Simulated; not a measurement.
# HfPbO3 (Pm-3m): notebook

The runs below take HfPbO3 through projected density of states, with PBEsol+U.

All numbers are computed with an electronic-structure code; they aren't measurements. Logs are shortened: lines on timing, memory, paths and dates and some standing lists are left out, and cuts for length are marked.

### Step 1. The crystal as given

The structure is cubic, space group Pm-3m (No. 221). Conventional cell: a = 4.155 Å, b = 4.155 Å, c = 4.155 Å, α = 90.00°, β = 90.00°, γ = 90.00°. Around Pb (site symmetry m-3m) lie 12 O at 2.94 Å. Around Hf (site symmetry m-3m) lie 6 O at 2.08 Å. O (site symmetry 4/mmm) has 2 Hf at 2.08 Å as nearest neighbours.

The cell comes from a database or a generator and needn't be the stable form of this composition.

### Step 2. Projected density of states, PBEsol+U

input.yaml

```yaml
crystal:
  lattice:
    - [4.155481, 0.0, 0.0]
    - [0.0, 4.155481, 0.0]
    - [0.0, 0.0, 4.155481]
  atoms:
    - { symbol: Pb, position: [0.0, 0.0, 0.0] }
    - { symbol: Hf, position: [0.5, 0.5, 0.5] }
    - { symbol: O, position: [0.5, 0.5, 0.0] }
    - { symbol: O, position: [0.5, 0.0, 0.5] }
    - { symbol: O, position: [0.0, 0.5, 0.5] }
hamiltonian:
  xc: pbesol
  pseudopotentials: { kind: paw }
  hubbard: { sites: [{ species: Hf, l: d, u_eff: 4.0 }] }
kpoints:
  mp_grid: { grid: [7, 7, 7] }
scf:
  occupations: { method: fermi_dirac, width: 0.05 }
  n_extra_bands: 12
output:
  forces: true
  stress: true
  eigenvalues: true
  dos: { projected: true, de: 0.05, nscf_kmesh: { grid: [11, 11, 11] } }
```

Potentials or basis: built-in PAW.

Command:

```console
> dft run input.yaml --threads 2 --pin off --max-ram 5632MiB --backend cpu --events-out ev --progress --plain --runs-dir out
```

Log:

```text
Warning: RAYON_NUM_THREADS=2 ignored (pool sized by the plan → 2); use --threads N
Pb: projections on atomic orbitals take those of the free atom [Xe 4f14] 5d10 6s2 6p2, of charge +0.00 (hamiltonian.pseudopotentials.projection_atoms); the dataset's partial waves leave at most 2.1e-5 of an orbital's norm unspanned inside its sphere
Hf: projections on atomic orbitals take those of the free atom [Kr 4d10] 4f14 5s2 5p6 5d2 6s2, of charge +0.00 (hamiltonian.pseudopotentials.projection_atoms); the dataset's partial waves leave at most 4.9e-5 of an orbital's norm unspanned inside its sphere
O: projections on atomic orbitals take those of the free atom [He] 2s2 2p4, of charge +0.00 (hamiltonian.pseudopotentials.projection_atoms); the dataset's partial waves leave at most 1.9e-8 of an orbital's norm unspanned inside its sphere
scf.n_extra_bands = 12 over 29 filled bands (N_el = 58.0): the run solves 41 bands
Engine: dft, aarch64-unknown-linux-gnu
Pseudopotentials: kind: paw
Pseudopotential: Pb, paw, valence charge 14, recommended cutoff 420 eV (normal), Pb.paw
Pseudopotential: Hf, paw, valence charge 26, recommended cutoff 420 eV (normal), Hf.paw
Pseudopotential: O, paw, valence charge 6, recommended cutoff 420 eV (normal), O.paw
Functional definition: PBEsol
  exchange = pbesol_x
  correlation = pbesol_c
Crystal: 5 atoms, lattice volume = 71.757 Å³
Basis set: ecut = 420 eV, 1365 PW (Γ), exchange–correlation on 60×60×60 points (8 copies of the dense FFT grid, shifted against one another)
Bands: 41, of which v1, the nominal top of the filled ones, is band 29 counted from 1 (28 counted from 0)
Symmetry: 48 space group operations
Space group: Pm-3m (ITA 221), of the structure as read, at distance tolerance 4.2e-5 Å
k-points: 20 of 343
Non-local potential: Pb, projectors of the file, l = 0: 2, l = 1: 2, l = 2: 2, l = 3: 2
Non-local potential: Hf, projectors of the file, l = 0: 3, l = 1: 2, l = 2: 2, l = 3: 3
Non-local potential: O, projectors of the file, l = 0: 2, l = 1: 2, l = 2: 1
PAW form: soft (Blöchl's): semilocal exchange-correlation on the pseudo side does not see the compensation charge
PAW frozen core: Pb, regenerated for the run's functional, and the local potential with it (the file was generated under x = pbe(κ = 0.804, μ = 0.2195149727645171), c = pbe(β = 0.06672455060314922))
PAW frozen core: Hf, regenerated for the run's functional, and the local potential with it (the file was generated under x = pbe(κ = 0.804, μ = 0.2195149727645171), c = pbe(β = 0.06672455060314922))
PAW frozen core: O, regenerated for the run's functional, and the local potential with it (the file was generated under x = pbe(κ = 0.804, μ = 0.2195149727645171), c = pbe(β = 0.06672455060314922))
PAW one-centre angular grid: Pb, 590 points (default); XC on 64 Gauss nodes
PAW one-centre angular grid: Hf, 590 points (default); XC on 64 Gauss nodes
PAW one-centre angular grid: O, 110 points (default); XC on 64 Gauss nodes
Initial density: superposition of atomic densities (chi_scale 0.1, normalization cell, long waves of neutral atoms under a Hubbard term (reshape's long-wave potential 0.01 eV rms, cloud 2.41 Å wide))
Initial wavefunctions: pseudopotential atomic-orbital guess
Functional: x = pbesol(κ = 0.804, μ = 0.12345679012345678), c = pbesol(β = 0.046)
SCF iter   1: F=—  HF=-29040.053609 eV  |F-HF|=—  |Δ(HF+E_count)|=         —  Δρ=7.99e-2  dr2=7.60e0  ethr=3.10e-3  ⟨swp⟩=6.0  Hψ=3136  notcnv=0  defer=5
preconditioner: auto → Resta (q_TF=auto, 2.633 Å⁻¹)  ε∞=3.8  [insulator: Δε(μ)=2.610 eV  Ē_g=18.438 eV  σ=0.050 eV  W_gap=1.00  n_scr=26 (ndim 8)  ℏωp=31.0 eV  f_vac=0.000  D(μ)=0.00/eV (n_scr^D=0)  ε∞_Penn≈3.8]
SCF iter   2: F=—  HF=-29037.845878 eV  |F-HF|=—  |Δ(HF+E_count)|=    2.21e0  Δρ=3.74e-2  dr2=1.91e0  ethr=3.10e-3  ⟨swp⟩=3.0  Hψ=1836  notcnv=0  defer=93
SCF iter   3: F=—  HF=-29037.217269 eV  |F-HF|=—  |Δ(HF+E_count)|=   6.29e-1  Δρ=2.12e-2  dr2=2.88e-1  ethr=3.10e-3  ⟨swp⟩=3.0  Hψ=1506  notcnv=0  defer=117
SCF iter   4: F=—  HF=-29037.019748 eV  |F-HF|=—  |Δ(HF+E_count)|=   1.98e-1  Δρ=6.55e-3  dr2=2.15e-2  ethr=4.96e-4  ⟨swp⟩=3.0  Hψ=1743  notcnv=0  defer=115
SCF iter   5: F=—  HF=-29037.028684 eV  |F-HF|=—  |Δ(HF+E_count)|=   8.94e-3  Δρ=1.68e-3  dr2=1.35e-3  ethr=3.71e-5  ⟨swp⟩=2.1  Hψ=1405  notcnv=0  defer=115
SCF iter   6: F=—  HF=-29037.028471 eV  |F-HF|=—  |Δ(HF+E_count)|=   2.13e-4  Δρ=6.72e-4  dr2=3.69e-4  ethr=2.33e-6  ⟨swp⟩=2.0  Hψ=1285  notcnv=0  defer=115
SCF iter   7: F=—  HF=-29037.028542 eV  |F-HF|=—  |Δ(HF+E_count)|=   7.17e-5  Δρ=4.42e-4  dr2=9.31e-5  ethr=6.36e-7  ⟨swp⟩=2.0  Hψ=1285  notcnv=0  defer=115
SCF iter   8: F=—  HF=-29037.028515 eV  |F-HF|=—  |Δ(HF+E_count)|=   2.74e-5  Δρ=4.82e-5  dr2=1.11e-6  ethr=1.61e-7  ⟨swp⟩=2.0  Hψ=1306  notcnv=0  defer=115
SCF iter   9: F=-29037.028516 eV  HF=-29037.028516 eV  |F-HF|=1.49e-8  |Δ(HF+E_count)|=   9.07e-7  Δρ=7.04e-6  dr2=3.07e-8  ethr=1.72e-10  ⟨swp⟩=10.7  Hψ=4753  notcnv=0
SCF 1 converged in 9 iterations: F = -29037.028516 eV  dr2 = 3.07e-8
NSCF: frozen V_eff on 56 k-points
SCF converged after 9 iterations
Free energy (F): -29037.028516 eV
Harris-Foulkes:  -29037.028516 eV  (|F-HF|=1.49e-8)
Internal energy: -29037.028516 eV  (E = F + TS)
E sigma→0 (E₀):  -29037.028516 eV
Fermi energy:    12.507082 eV
--- Per-component energies (eV) ---
  E_band       = -91.752999
  E_kinetic    = 1228.029939
  E_local      = -8246.822702  (includes V_loc(G=0)·N_el)
  E_nonlocal   = -739.469198
  E_hartree    = 3679.175301
  E_xc         = -735.125548
  E_vxc        = -678.611747  (∫ρ·V_xc dr)
  E_hubbard    = 3.287022  (on-site DFT+U / exact-exchange correction)
  E_vhub       = 2.332216  (the Hubbard potential's part of the band-sum identity)
  E_paw        = -17516.150311  (= ΣΔE_a)
  E_vpaw       = 984.432915  (= ΣTr[D̂ρ^β])
  E_aug_tail   = 0.007547  (compensation charges beyond the density's cutoff)
  E_ewald      = -6711.379639
  E_core_change = 1.419072  (= ΣΔE_core)
  E_smearing   = -0.000000  (= −TS)
  E_closure    = 0.000000  (closes the sum)
  Σ components = -29037.028516   (vs F -29037.028516, Δ=0.00e0)
--- Forces (eV/Å), atoms counted from 1 ---
  atom   1  Pb    -0.00000000    -0.00000000     0.00000000
  atom   2  Hf     0.00000000    -0.00000000     0.00000000
  atom   3  O     -0.00000000    -0.00000000    -0.00000000
  atom   4  O      0.00000000    -0.00000000     0.00000000
  atom   5  O      0.00000000     0.00000000    -0.00000000
  max |Σ_I F_I| component: 4.86e-29 eV/Å
--- Stress (GPa, compression-positive) ---
       -2.017133       0.000000       0.000000
        0.000000      -2.017133       0.000000
        0.000000       0.000000      -2.017133
  P = ⅓ Tr σ = -2.0171 GPa (-20.171 kbar)
--- Band table (eV; the first three rows and the last of 20) ---
  k-point 0: bands = ["-49.2929", "-18.0588", "-18.0588", "-18.0588", "-5.7984", "-4.9629", "-4.9629", "-4.4476", "-4.4476", "-4.4476", "-4.2431", "-4.2431", "0.8411", "0.8411", "0.8411", "0.8704", "0.8732", "0.8732", "0.8732", "4.9642", "8.4532", "8.4532", "8.4532", "10.2683", "10.2683", "10.2683", "10.7647", "10.7647", "10.7647", "16.2358", "16.2358", "16.2358", "17.6131", "17.6131", "17.6131", "19.8017", "19.8017", "20.6499", "20.6499", "21.1037", "27.6034"]
  k-point 1: bands = ["-49.2927", "-18.0817", "-18.0581", "-18.0581", "-5.7077", "-4.9324", "-4.9093", "-4.4518", "-4.4518", "-4.4475", "-4.2765", "-4.2253", "0.8420", "0.8420", "0.8542", "0.8704", "0.8730", "0.8747", "0.8747", "4.7843", "8.5163", "8.5163", "8.5329", "10.1494", "10.1494", "10.2188", "10.3422", "10.7249", "10.7249", "16.2456", "16.5030", "16.5030", "16.5719", "17.5840", "17.5840", "19.8623", "20.4788", "20.8550", "21.0345", "22.1700", "26.8112"]
  k-point 2: bands = ["-49.2916", "-18.1336", "-18.0564", "-18.0564", "-5.5141", "-4.8487", "-4.7818", "-4.4613", "-4.4613", "-4.4474", "-4.3666", "-4.1693", "0.8439", "0.8439", "0.8703", "0.8727", "0.8784", "0.8784", "0.8900", "4.4487", "7.9980", "8.6825", "8.6825", "9.8229", "9.8229", "10.1124", "10.3539", "10.7169", "10.7169", "14.9722", "16.2679", "16.6722", "16.6722", "17.9922", "17.9922", "19.9475", "21.1779", "21.4352", "22.0524", "24.5683", "25.7200"]
  k-point 19: bands = ["-49.2914", "-18.1669", "-18.1664", "-18.1664", "-4.8269", "-4.7980", "-4.7980", "-4.4212", "-4.4212", "-3.9158", "-3.8846", "-3.8846", "0.8655", "0.8877", "0.8877", "0.8879", "0.9617", "0.9654", "0.9654", "4.9447", "6.7652", "7.0294", "7.0294", "7.4726", "7.5950", "7.5950", "11.1391", "11.1391", "11.1664", "16.3223", "16.7635", "16.7635", "19.4214", "19.4697", "19.4697", "21.8322", "21.8322", "22.1727", "24.7429", "24.7429", "24.8395"]
Occupation matrices written to <dir>
```

occupation_matrices:

```text
# The occupation matrices of the corrected shells as a run of the program 0.0.0 ended. An entry of
# hamiltonian.hubbard.sites starts from them by `starting_ns: <path of this file>`, where that key's refused
# combinations let it.
# Free energy -29037.028516 eV.
# projection_atom_Pb: [Xe 4f14] 5d10 6s2 6p2
# projection_atom_Hf: [Kr 4d10] 4f14 5s2 5p6 5d2 6s2
# projection_atom_O: [He] 2s2 2p4
format: dft-occupation-matrices/1
state: converged
spin: unpolarized
projectors: all-electron-ortho-atomic
projection_frame: null
lattice: # Å
  - [4.155481, 0.0, 0.0]
  - [0.0, 4.155481, 0.0]
  - [0.0, 0.0, 4.155481]
atoms: # fractions of the lattice vectors
  - {symbol: Pb, position: [0.0, 0.0, 0.0]}
  - {symbol: Hf, position: [0.5, 0.5, 0.5]}
  - {symbol: O, position: [0.5, 0.5, 0.0]}
  - {symbol: O, position: [0.5, 0.0, 0.5]}
  - {symbol: O, position: [0.0, 0.5, 0.5]}
sites: # a site counts the atoms from 0
  - {site: 1, l: d, shell: 5, starting_ns: [{spin: up, occupation_matrix: site1_d}]} # 2.121 electrons, filled orbitals 0
occupation_matrices: # on the real harmonics m = 0, +1, -1, ... of the Cartesian axes; of spinors up first
  site1_d:
    matrix:
      - [0.2764199006777731, 0.0, 0.0, -5.095750210681871e-18, -5.421010862427522e-20]
      - [0.0, 0.1692088428861813, -5.421010862427522e-20, 0.0, 0.0]
      - [0.0, -5.421010862427522e-20, 0.16920884288618135, 0.0, 0.0]
      - [-1.0625181290357943e-17, 0.0, 0.0, 0.27641990067777295, 3.3881317890172014e-20]
      - [-1.0842021724855044e-19, 0.0, 0.0, 6.776263578034403e-21, 0.16920884288618132]
```

Wall time 7.3 s (2 threads of Arm Neoverse V2, shared host); peak memory 0.45 GiB.

What came out:

- Free energy: -29037.0285 eV
- Pressure: -2.0 GPa
- Band gap on the k mesh: 2.56 eV, indirect (least direct gap 2.70 eV)

Levels at points of the mesh, in eV from the valence-band top:
```csv
k point,band 26,band 27,band 28,band 29,band 30,band 31,band 32,band 33
"(0.00, 0.00, 0.00)",-0.90,-0.40,-0.40,-0.40,5.07,5.07,5.07,6.45
```

States per cell in windows of 1 eV (zero at the valence-band top; states under -8 eV left out):
```csv
from (eV),total,O 2p,Hf 5d,Pb 6p,Pb 6s,O 2s,Hf 6s
-8.0,0.07,0.01,0.01,0.00,0.05,0.00,0.00
-7.0,1.92,0.26,0.14,0.02,1.43,0.06,0.01
-6.0,0.00,0.00,0.00,0.00,0.00,0.00,0.00
-5.0,0.49,0.36,0.05,0.01,0.00,0.00,0.06
-4.0,3.29,2.27,0.56,0.25,0.02,0.03,0.11
-3.0,4.20,3.11,0.44,0.42,0.07,0.04,0.03
-2.0,3.90,3.16,0.33,0.12,0.16,0.03,0.01
-1.0,5.91,5.39,0.11,0.10,0.17,0.02,0.00
0.0,0.21,0.21,0.00,0.00,0.00,0.00,0.00
1.0,0.00,0.00,0.00,0.00,0.00,0.00,0.00
2.0,0.09,0.01,0.00,0.06,0.00,0.01,0.00
3.0,1.25,0.16,0.05,0.91,0.02,0.09,0.01
4.0,2.01,0.36,0.08,1.48,0.01,0.06,0.00
5.0,3.32,0.55,0.93,1.76,0.00,0.02,0.00
6.0,1.89,0.21,1.30,0.32,0.01,0.00,0.00
7.0,2.88,0.47,2.07,0.17,0.02,0.00,0.00
```

Eigenvalues of the final occupation matrices:
```tsv
site	spin	trace	eigenvalues
site 1	1	1.06	0.17 0.17 0.17 0.28 0.28
```

Caveat: odd divisions of the mesh miss points on the zone boundary, where band edges often lie, so the gap on the mesh can be too wide; the pressure holds a Pulay correction of +0.6 GPa for the finite cutoff; spin-orbit coupling is left out, which as a rule narrows the gap of such compounds by several tenths of an eV; the PAW data sets come from PBE, with cores solved anew for the run's functional, which leaves a small shift of forces and pressure. A k mesh can miss the band edges.

(Part 1 of 2 ends here.)
